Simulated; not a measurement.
Relaxed (011) slab cut from Ag$_{3}$Sn (space group Pmmn (No. 59)); the slab's formula is Ag3Sn, its outer planes Sn (top) and Sn (bottom):

```yaml
crystal:
  lattice:
    - [4.88761, 0.00000, 0.00000]
    - [0.00000, 8.01182, 0.00000]
    - [0.00000, 0.00000, 26.24532]
  atoms:
    - { symbol: Sn, position: [0.00000, 0.36045, 0.28795] }
    - { symbol: Ag, position: [0.50000, 0.16388, 0.30070] }
    - { symbol: Ag, position: [0.00000, 0.69796, 0.32833] }
    - { symbol: Ag, position: [0.50000, 0.50799, 0.33615] }
    - { symbol: Ag, position: [0.00000, 0.06035, 0.35173] }
    - { symbol: Ag, position: [0.50000, 0.85896, 0.36749] }
    - { symbol: Ag, position: [0.00000, 0.41682, 0.40228] }
    - { symbol: Sn, position: [0.50000, 0.21207, 0.41079] }
    - { symbol: Sn, position: [0.00000, 0.79669, 0.43480] }
    - { symbol: Ag, position: [0.50000, 0.58464, 0.44707] }
    - { symbol: Ag, position: [0.00000, 0.14055, 0.47871] }
    - { symbol: Ag, position: [0.50000, 0.93422, 0.49065] }
    - { symbol: Ag, position: [0.00000, 0.50635, 0.50935] }
    - { symbol: Ag, position: [0.50000, 0.30001, 0.52129] }
    - { symbol: Ag, position: [0.00000, 0.85593, 0.55293] }
    - { symbol: Sn, position: [0.50000, 0.64387, 0.56520] }
    - { symbol: Sn, position: [0.00000, 0.22849, 0.58921] }
    - { symbol: Ag, position: [0.50000, 0.02374, 0.59772] }
    - { symbol: Ag, position: [0.00000, 0.58161, 0.63251] }
    - { symbol: Ag, position: [0.50000, 0.38021, 0.64827] }
    - { symbol: Ag, position: [0.00000, 0.93258, 0.66385] }
    - { symbol: Ag, position: [0.50000, 0.74260, 0.67167] }
    - { symbol: Ag, position: [0.00000, 0.27668, 0.69930] }
    - { symbol: Sn, position: [0.50000, 0.08011, 0.71205] }
```

Method: DFT PBE, scalar-relativistic, plane waves, PAW. Cutoff 420 eV; k points 7×5×1 on the computed 24-atom cell (Γ-centred); Gaussian smearing, width 0.10 eV; no spin polarisation. The cell repeats along c with a dipole correction in the vacuum.

The potential is the smooth part; its values at the atoms depend on the PAW datasets.

Problem. How does the plane-averaged electrostatic potential energy of an electron run along c, counted from the Fermi level?

Solution. (z (Å), V (eV)): (2.62, 4.30), (2.92, 4.30), (3.21, 4.30), (3.50, 4.30), (3.79, 4.30), (4.08, 4.30), (4.37, 4.29), (4.67, 4.29), (4.96, 4.27), (5.25, 4.25), (5.54, 4.20), (5.83, 4.08), (6.12, 3.84), (6.42, 3.35), (6.71, 2.28), (7.00, 1.08), (7.29, 0.17), (7.58, -0.98), (7.87, -3.12), (8.17, -5.34), (8.46, -6.37), (8.75, -6.72), (9.04, -6.85), (9.33, -6.11), (9.62, -4.88), (9.91, -4.49), (10.21, -4.34), (10.50, -3.93), (10.79, -3.87), (11.08, -4.06), (11.37, -3.98), (11.66, -4.03), (11.96, -4.71), (12.25, -5.12), (12.54, -5.27), (12.83, -5.94), (13.12, -6.41), (13.41, -5.94), (13.71, -5.27), (14.00, -5.12), (14.29, -4.71), (14.58, -4.03), (14.87, -3.98), (15.16, -4.06), (15.46, -3.87), (15.75, -3.93), (16.04, -4.34), (16.33, -4.49), (16.62, -4.88), (16.91, -6.11), (17.21, -6.85), (17.50, -6.72), (17.79, -6.37), (18.08, -5.34), (18.37, -3.12), (18.66, -0.98), (18.95, 0.17), (19.25, 1.08), (19.54, 2.28), (19.83, 3.35), (20.12, 3.84), (20.41, 4.08), (20.70, 4.20), (21.00, 4.25), (21.29, 4.27), (21.58, 4.29), (21.87, 4.29), (22.16, 4.30), (22.45, 4.30), (22.75, 4.30), (23.04, 4.30), (23.33, 4.30), (23.62, 4.30)

The vacuum level lies 4.30 eV above the Fermi level.

Cost: 1 run of about 62 core-minutes, on Intel Xeon Platinum 8259CL (Skylake/Cascade Lake) (shared hosts).